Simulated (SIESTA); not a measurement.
The system is Fe2O3 (Hematite).

```
CELL_PARAMETERS angstrom
2.51900 1.45435 4.59067
-2.51900 1.45435 4.59067
0.00000 -2.90869 4.59067
ATOMIC_POSITIONS crystal
Fe 0.35530 0.35530 0.35530
Fe 0.14470 0.14470 0.14470
Fe 0.64470 0.64470 0.64470
Fe 0.85530 0.85530 0.85530
O 0.55590 0.25000 0.94410
O 0.25000 0.94410 0.55590
O 0.94410 0.55590 0.25000
O 0.44410 0.75000 0.05590
O 0.75000 0.05590 0.44410
O 0.05590 0.44410 0.75000
```

Base run:

```yaml
Program: SIESTA 5.4.2
Functional: RPBE
Potentials_or_basis: PseudoDojo 0.4 standard (PBE files)
Basis: DZP (energy shift 0.002 Ry)
Grid_cutoff: 800 Ry
Energy_shift: 0.002 Ry
k_mesh: 5 × 5 × 5
Occupations: fermi-dirac, width 0.05 eV
Spin: collinear spin, ferromagnetic start
Starting_moments: "[3.0, 3.0, 3.0, 3.0, 0.0, 0.0, 0.0, 0.0, 0.0, 0.0] μB"
```

Its results: band gap on the k mesh none (metal or under the smearing width); pressure 7.7 GPa; net moment 16.02 μB per cell; site moments Fe +3.63; O +0.25 μB; largest force 0.547 eV/Å.

Problem. After a change of settings the same cell gave: band gap on the k mesh none (metal or under the smearing width); pressure 1.6 GPa; net moment 15.84 μB per cell; site moments Fe +3.60; O +0.24 μB; largest force 0.582 eV/Å. Which change was it?
A. functional from RPBE to BLYP
B. functional from RPBE to PW91
C. functional from RPBE to PBEsol; potentials or basis from PseudoDojo 0.4 standard (PBE files) to PseudoDojo 0.4 standard (PBEsol files)
D. functional from RPBE to PBE; basis from DZP (energy shift 0.002 Ry) to TZP (energy shift 0.002 Ry)

Solution. B.

PW91 binds more tightly than RPBE, so the same cell stands under less pressure.

Caveats: semicore shells carry a single zeta, which can move pressures by several GPa and volumes by a few percent; the potentials were made for another functional, which shifts forces and pressure; the basis of atomic orbitals isn't converged, which shifts pressures, moduli and gaps; semilocal functionals often make such compounds metallic where correlation or magnetic order opens a gap, which also shifts bond lengths; only a ferromagnetic start was run, and an antiferromagnetic order may lie lower in energy.

Not every run made on this cell is shown here.

Time and hardware: 11 timed runs behind this (inputs of 10 atoms) needed 4.7 to 13 min of wall time each (median 7 min), on one thread of various Arm Neoverse and Intel Xeon processors. Among them: BLYP band structure, 5.9 min; RPBE band structure, 6.6 min; PW91 band structure, 7 min; PBE band structure (4 runs), 4.7 to 13 min each; PBEsol band structure, 8.6 min. Launch command of the longest: `siesta < Fe2O3.fdf > Fe2O3.out 2>&1`. The times give a sense of scale, and aren't a controlled comparison. The hosts were shared with other jobs.
